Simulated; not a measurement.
H interstitial in SnSe

Level of theory: DFT PBE, scalar-relativistic, plane waves, PAW. (420 eV cutoff, 2×2×2 k-mesh, Gaussian smearing of 0.01 eV, collinear spin in charge 0 alone)

Host crystal, relaxed:

```
Sn Se
1.0
    11.78476    0.00000    0.00000
     0.00000    4.20539    0.00000
     0.00000    0.00000    4.56728
Sn Se
4 4
Direct
  0.62118 0.75000 0.38360
  0.87882 0.25000 0.88360
  0.37882 0.25000 0.61640
  0.12118 0.75000 0.11640
  0.14515 0.25000 0.52391
  0.64515 0.25000 0.97609
  0.35485 0.75000 0.02391
  0.85485 0.75000 0.47609
```

Supercell of 32 atoms, rows in host cell vectors: 0 0 2; 0 2 -1; -1 0 0. Atoms relax at the host's cell, keeping the symmetry that the supercell leaves at the site. The cell is small, so energies carry finite-size errors of tenths of an eV. The host's Kohn–Sham gap is 0.62 eV. Atoms are taken from and returned to the elements' standard states. Charged cells are corrected for image charges with the computed static dielectric tensor (mean 36.3) and aligned with the host's potential at far atoms (alignment terms reach 0.03 eV; the program doubts the alignment in some charges, where it is up to 0.03 eV). No band-filling term is added, and the Fermi level counts from the host's valence band top.

Starting moments were lost in some runs.

Defect: H interstitial at (0.250, 0.250, 0.050) of the host cell.

(1) What is the formation energy of the neutral defect?

(2) Does the neutral defect carry a moment, and how do its surroundings relax?

(3) Charges +1, 0, -1 were computed. Which is stable where in the gap?

Results:

(1) 1.75 eV.

(2) It adds no moment. The nearest neighbours before are 2 Se at 2.44 Å, 1 Se at 2.49 Å, 1 Sn at 2.50 Å, 2 Sn at 2.61 Å, 1 Se at 2.70 Å; after relaxation the atoms near the site are 1 Sn at 1.97 Å, 2 Sn at 2.35 Å, 1 Se at 2.64 Å, 1 Se at 2.82 Å, 2 Se at 2.89 Å; the largest move is 0.55 Å.

(3) Among the charges computed the stable one is 0 at the valence band top, changing to -1 at 0.02 eV. In charge +1 the extra carrier would gain by moving to a band edge of the host, so it isn't bound in the gap. In charge +1, 0 the cell has partly filled bands: a level of the defect may be part filled, the carrier may sit in the host's bands, or levels may cross between the k points, so transitions that involve it are doubtful. Other sites of the defect weren't tried. Levels between neighbouring charges: (+1/0) -0.24 eV, (0/-1) 0.02 eV.

Time and hardware: 7 of the runs behind this (inputs of 2 to 33 atoms) took 4.1 s to 5.4 min of wall time each (median 30 s), on 1 to 4 threads of AMD EPYC 9R45 (Zen 5) or Arm Neoverse V2 (where recorded). For example: PBE single point (32 atoms), 30 s on 4 threads; PBE relaxation (3 runs, 33 atoms), 50 s to 5.4 min each on 4 threads. Launch command of the longest: `dft run input.yaml --threads 4 --pin off --max-ram 10240MiB --backend cpu --events-out ev --progress --plain --runs-dir out`. The times give a sense of scale, and aren't a controlled comparison. Some machines were shared with other jobs. The program was a development build.
